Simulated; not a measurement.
**Magnetic states of LiVS₂**

```xyz
8
Lattice="3.3803 0.0000 0.0000 -3.3803 5.8549 0.0000 0.0000 0.0000 6.1381" Properties=species:S:1:pos:R:3 pbc="T T T"
Li    0.0000    0.0000    3.0690
V     0.0000    0.0000    0.0000
S     0.0000    1.9516    1.4425
S     1.6902    0.9758    4.6956
Li   -1.6902    2.9274    3.0690
V    -1.6902    2.9274    0.0000
S    -1.6902    4.8790    1.4425
S     0.0000    3.9032    4.6956
```

Method: PBE, PAW datasets, plane waves to 420 eV, 8×4×4 Γ-centred mesh, fermi-dirac occupations of width 0.050 eV. The atoms are fixed and numbered as listed; spin is collinear, without spin-orbit coupling.

Different starts of the self-consistent cycle ended in different solutions. Their moments in μB:

| state | V2 | V6 | other atoms together | size of the net moment a cell |
| --- | --- | --- | --- | --- |
| A | 1.37 | -1.37 | 0.00 | 0.00 |
| B | 0.00 | 0.00 | 0.00 | 0.00 |
| C | 1.48 | 1.48 | 0.00 | 3.60 |

Site moments are taken in small spheres that don't touch (radius about 0.4 of the atom's shortest bond), so those of the magnetic atoms read low, and they needn't add up to the net moment. State B was run without spin polarisation.

Question: Which state has the lowest energy at zero smearing, and how far up are the others?

Answer: State A (antiparallel, compensated) is lowest; C (parallel moments) lies 30 meV above it, B (without moments) lies 37 meV above it, all counted an atom of the cell.

Question: What does magnetism gain here?

Answer: 37 meV an atom of the cell, or 146 meV for each V atom, against state B, which has none. In a metal like this the level decides whether moments form at all, so this is no ordering energy.

The cell is that of a Crystallography Open Database entry, unchanged but doubled along one cell vector so that moments can oppose.

Caveats: only orders that fit this cell and collinear spins were tried, so the true order may need a larger cell or canted moments; atoms and cell are not relaxed, and each state would relax in its own way; semilocal functionals without U often misplace the states of 3d oxides, halides and chalcogenides; a gapless lowest state in a 3d oxide, halide or chalcogenide is often a failure of the level, in order as well as gap; the k mesh is coarse, so differences of a few meV are uncertain where a state is a metal; one start a pattern, so a lower state of the same pattern may exist; the nearest magnetic atoms form triangles, which frustrates antiparallel coupling, so the true order may be non-collinear or need another cell.
